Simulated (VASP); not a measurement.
The system is MgO2.

```
CELL_PARAMETERS angstrom
4.82861 0.00000 0.00000
0.00000 4.82861 0.00000
0.00000 0.00000 4.82861
ATOMIC_POSITIONS crystal
Mg 0.00000 0.50000 0.50000
Mg 0.50000 0.50000 0.00000
Mg 0.50000 0.00000 0.50000
Mg 0.00000 0.00000 0.00000
O 0.41058 0.08942 0.91058
O 0.08942 0.91058 0.41058
O 0.91058 0.41058 0.08942
O 0.58942 0.58942 0.58942
O 0.41058 0.41058 0.41058
O 0.08942 0.58942 0.91058
O 0.91058 0.08942 0.58942
O 0.58942 0.91058 0.08942
```

The cell is a database's computed one.

| Item | Value |
| --- | --- |
| Program | VASP 6.6.1 |
| Task | relaxation of cell and atoms |
| Functional | PBE |
| Potentials or basis | VASP PAW PBE potentials, release 64 (Mg, O) |
| Cutoff | 600 eV |
| k mesh | 6 × 6 × 6 |
| Occupations | gaussian, width 0.02 eV |
| Spin | no spin polarisation |

At the start: pressure 5.0 GPa; volume 9.38 Å³/atom.

Task: Where does the relaxation end?

Result: Over 5 steps the energy falls by 5.1 meV/atom and the volume is 9.72 Å³/atom (+3.6 %); space group Pa-3 (No. 205, to 0.05 Å).

The path:
```
step  energy change (eV)  largest force (eV/Å)  pressure (GPa)  volume (Å³)
   1              0.0000                0.0733            5.03       112.58
   2             -0.0475                0.3451           -1.40       117.45
   3             -0.0548                0.2388            0.22       116.11
   4             -0.0580                0.1729           -0.10       117.01
   5             -0.0611                0.0009            0.01       116.64
```

Final structure:
```yaml
crystal:
  lattice:
    - [4.88601, 0.00000, 0.00000]
    - [0.00000, 4.88601, 0.00000]
    - [0.00000, 0.00000, 4.88601]
  atoms:
    - { symbol: Mg, position: [0.00000, 0.50000, 0.50000] }
    - { symbol: Mg, position: [0.50000, 0.50000, 0.00000] }
    - { symbol: Mg, position: [0.50000, 0.00000, 0.50000] }
    - { symbol: Mg, position: [0.00000, 0.00000, 0.00000] }
    - { symbol: O, position: [0.41100, 0.08900, 0.91100] }
    - { symbol: O, position: [0.08900, 0.91100, 0.41100] }
    - { symbol: O, position: [0.91100, 0.41100, 0.08900] }
    - { symbol: O, position: [0.58900, 0.58900, 0.58900] }
    - { symbol: O, position: [0.41100, 0.41100, 0.41100] }
    - { symbol: O, position: [0.08900, 0.58900, 0.91100] }
    - { symbol: O, position: [0.91100, 0.08900, 0.58900] }
    - { symbol: O, position: [0.58900, 0.91100, 0.08900] }
```

Timing: the PBE cell relaxation behind this (12 atoms in its input) took 9.5 min of wall time on one MPI rank of Intel Xeon Platinum 8259CL (Skylake/Cascade Lake). Command: `mpirun -np 1 vasp_std > vasp.out`. The host was shared with other jobs.
